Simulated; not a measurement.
# Equilibrium volume of CdO by functional

```
Cd O
1.0
     0.00000    2.34815    2.34815
     2.34815    0.00000    2.34815
     2.34815    2.34815    0.00000
Cd O
1 1
Direct
  0.00000 0.00000 0.00000
  0.50000 0.50000 0.50000
```

The geometry is COD entry 9006671, unchecked; take it as a test cell.

All-electron LAPW, scalar-relativistic.

Sampling and basis: a Γ-centred 11×11×11 k mesh, Fermi–Dirac smearing of 0.01 eV, basis error target 0.5 meV/atom, no spin polarisation.

With PBE, a Birch–Murnaghan fit over five volumes gives V0 = 13.55 Å³/atom, B0 = 126.0 GPa and B0′ = 4.77. At the listed cell (12.95 Å³/atom) the functionals give these pressures:

| functional | P (GPa) |
| --- | --- |
| PBE | 6.34 |
| LDA | -5.86 |
| PBEsol | -0.54 |
| r²SCAN | 0.84 |

Question: Taking the stiffness at this cell, B = B0 + B0′P = 156.2 GPa, to hold for all functionals, estimate each one's zero-pressure volume for this shape.

Answer: Murnaghan's form from the cell, V0 = V (1 − B0′P/B)^(−1/B0′), gives LDA 12.51, PBEsol 12.90, r²SCAN 13.02 Å³/atom, against 13.55 for PBE; in length, LDA -2.6 %, PBEsol -1.6 %, r²SCAN -1.3 % from PBE. Each functional's own stiffness differs, by 20 to 30 % at times, and the shifts of volume are uncertain by as much.

Cost: 8 timed runs behind this (inputs of 2 atoms) took 14 to 21 s of wall time each (median 17 s), on one thread (processor not recorded). The program was a development build.
